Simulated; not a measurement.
## Point defect: C on a Ga site in GaAs

Theory: DFT PBEsol, scalar-relativistic, plane waves, PAW. Settings: 420 eV cutoff, 3×3×3 k-mesh, Gaussian smearing of 0.02 eV, collinear spin in charge 0 alone.

Host crystal, relaxed:

```
CELL_PARAMETERS angstrom
0.00000 2.82898 2.82898
2.82898 0.00000 2.82898
2.82898 2.82898 0.00000
ATOMIC_POSITIONS crystal
Ga 0.00000 0.00000 0.00000
As 0.75000 0.75000 0.75000
```

Supercell of 32 atoms, rows in host cell vectors: -1 -1 3; -1 -1 -1; 3 -1 -1. Atoms relax at the host's cell from a start displaced at random by 0.06 Å near the defect, so other minima may exist. The cell is small, so energies carry finite-size errors of tenths of an eV. The host's Kohn–Sham gap is 0.43 eV. Atoms are taken from and returned to the elements' standard states. Charged cells are corrected for image charges with the computed static dielectric tensor (mean 16.2) and aligned with the host's potential at far atoms (alignment terms reach 0.21 eV; the program doubts the alignment in some charges, where it is up to 0.21 eV). No band-filling term is added, and the Fermi level counts from the host's valence band top.

Starting moments were lost in some runs.

Defect: C on a Ga site set at (0.000, 0.000, 0.000) of the host cell. Before relaxation its nearest neighbours are 4 As at 2.45 Å.

| charge | E_f at the valence band top (eV) | over the neutral state (eV) | moment (μB) | largest move (Å) | atoms near the site |
| --- | --- | --- | --- | --- | --- |
| +1 | 3.99 | -0.50 | 0.00 | 0.35 | 4 As at 2.10 Å |
| 0 | 4.49 | 0.00 | 0.00 | 0.32 | 4 As at 2.13 Å |

Among the charges computed the stable one is +1 at the valence band top and stays so across the gap. In charge +1, 0 the cell has partly filled bands: a level of the defect may be part filled, the carrier may sit in the host's bands, or levels may cross between the k points, so transitions that involve it are doubtful. Without the alignment that the program doubts, the level (+1/0) would lie at 0.29 eV, inside the gap, so these runs don't decide whether the defect changes charge there.

Cost: 3 runs of about 2.3 core-hours in all, on Intel Xeon Processor @ 2.70GHz (shared hosts).